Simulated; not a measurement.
The system is SbAs.

```xyz
2
Lattice="2.0327 1.1736 3.7166 -2.0327 1.1736 3.7166 0.0000 -2.3472 3.7166" Properties=species:S:1:pos:R:3 pbc="T T T"
Sb    0.0000    0.0000    8.5954
As    0.0000    0.0000    2.5544
```

The cell is a database's computed one.

Base run:

| Quantity | Value |
| --- | --- |
| Program | unnamed code |
| Functional | LDA |
| Potentials or basis | all-electron LAPW, scalar-relativistic |
| Cutoff | 251 eV |
| Density cutoff | 1006 eV |
| Basis error allowed | 0.001 eV/atom |
| k mesh | 8 × 8 × 8 |
| Occupations | fermi-dirac, width 0.05 eV |
| Spin | no spin polarisation |

Its results: pressure -3.0 GPa.

Q: The run is repeated on the same cell with these changes: functional from LDA to BLYP. What comes out?

A: Pressure 5.5 GPa.

BLYP binds less tightly than LDA, so the same cell stands under more pressure.

Not every run made on this cell is shown here.

Wall times with 2 atoms in the input: LDA band structure, 25 s on one thread of Arm Neoverse V2; BLYP band structure, 37 s on one thread of Arm Neoverse V1. This isn't a like-for-like benchmark. The hosts were shared, and the program was a development build.
